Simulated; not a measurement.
Crystal: MnAu.

```xyz
2
Lattice="3.2078 0.0000 0.0000 0.0000 3.2078 0.0000 0.0000 0.0000 3.2078" Properties=species:S:1:pos:R:3 pbc="T T T"
Au    0.0000    0.0000    0.0000
Mn    1.6039    1.6039    1.6039
```

The cell comes from a database or a generator and needn't be the stable form of this composition.

Alike in all runs: program unnamed; functional PBE; potentials or basis all-electron LAPW, scalar-relativistic; cutoff 252 eV (chosen from the basis error); basis error allowed 0.001 eV/atom; k mesh 8 × 8 × 8; occupations fermi-dirac, width 0.05 eV.

Starts and where they ended:

```csv
start,free energy over the lowest (meV/atom),net moment (μB),site or absolute moments (μB),gap
"non-collinear spin, ferromagnetic start of up to 4 μB",0.0,4.06,absolute 4.23,none (metal or under the smearing width)
"collinear spin, ferromagnetic start of up to 4 μB",0.0,4.06,Au +0.06; Mn +3.96,none (metal or under the smearing width)
no spin polarisation,781.2,-,-,none (metal or under the smearing width)
```

Allowing spin polarisation gains 781 meV/atom. A still lower state may exist.

Caveats: the magnetic state may not be the lowest (some runs).

Run times: 3 timed runs behind this (PBE single point; inputs of 2 atoms) took 6.7 to 78 s of wall time each, on 2 threads of Arm Neoverse V2. Launch command: `dft run input.yaml --threads 2 --pin off --max-ram 6144MiB --backend cpu --events-out ev --progress --plain --runs-dir out`. The hosts were shared with other jobs. The program was a development build.
